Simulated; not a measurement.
Method: DFT PBE, scalar-relativistic, plane waves, PAW. All cells share a 420 eV cutoff and Γ-centred k meshes spaced at most about 0.3 Å⁻¹ (about 0.25 or finer for metals, 2π included). No spin polarisation.

These are static total energies at zero pressure.

Compare these two cells of La₂AlCo₂C, each relaxed at this level.

1.

```
CELL_PARAMETERS angstrom
-2.09743 3.04886 4.49792
2.09743 -3.04886 4.49792
2.09743 3.04886 -4.49792
ATOMIC_POSITIONS crystal
La 0.19189 0.69188 0.50000
La 0.80812 0.30812 0.50000
Al 0.50000 0.50000 0.00000
Co 0.29027 0.00000 0.29027
Co 0.70973 0.00000 0.70973
C 0.00000 0.00000 0.00000
```

2.

```
CELL_PARAMETERS angstrom
3.67982 0.00000 0.00000
0.00000 3.67982 0.00000
0.00000 0.00000 8.84843
ATOMIC_POSITIONS crystal
La 0.50000 0.50000 0.76448
La 0.50000 0.50000 0.23552
Al 0.00000 0.00000 0.00000
Co 0.00000 0.50000 0.50000
Co 0.50000 0.00000 0.50000
C 0.00000 0.00000 0.50000
```

Task: Which form is favoured at zero pressure, and by what margin per atom?

Result: Cell 1 is lower, by 206 meV/atom. Cell 1 has space group Immm (No. 71), 19.2 Å³/atom and no gap on its mesh; cell 2 has space group P4/mmm (No. 123), 20.0 Å³/atom and no gap. Counting Al, Co or La atoms around C (for each partner element, those within 1.25 times its shortest distance or 1.15 times the sum of covalent radii, where it is the nearest in units of that sum or under 1.3; a plus sign parts groups by distance over the sum of covalent radii), cell 1 has C 6 and cell 2 has C 4+8. The denser one is the lower, and pressure would at first widen the difference. In cell 1, La is surrounded by 2 C at 2.72 Å, 2 Co at 3.05 Å, 4 Co at 3.24 Å, 1 La at 3.45 Å, 4 Al at 3.48–3.50 Å, 4 La at 3.85 Å, 2 C at 4.12 Å and 2 La at 4.19 Å; around Al lie 4 Co at 2.46 Å and 8 La at 3.48–3.50 Å; Co has 1 C at 1.77 Å, 2 Al at 2.46 Å, 1 Co at 2.56 Å, 2 La at 3.05 Å and 4 La at 3.24 Å; around C lie 2 Co at 1.77 Å and 4 La at 2.72 Å. In cell 2, La is surrounded by 4 Co at 2.98 Å, 4 Al at 3.33 Å, 4 C at 3.50 Å, 4 La at 3.68 Å and 1 La at 4.17 Å; around Al lie 8 La at 3.33 Å and 4 Al at 3.68 Å; Co has 2 C at 1.84 Å, 4 Co at 2.60 Å and 4 La at 2.98 Å; C has 4 Co at 1.84 Å and 8 La at 3.50 Å. Origin: cell 1, reached from a cell as deposited in COD; cell 2, invented.

A magnetic state wasn't ruled out in cells without spin, among them Immm, P4/mmm. Cells relaxed within their symmetry can be saddle points.
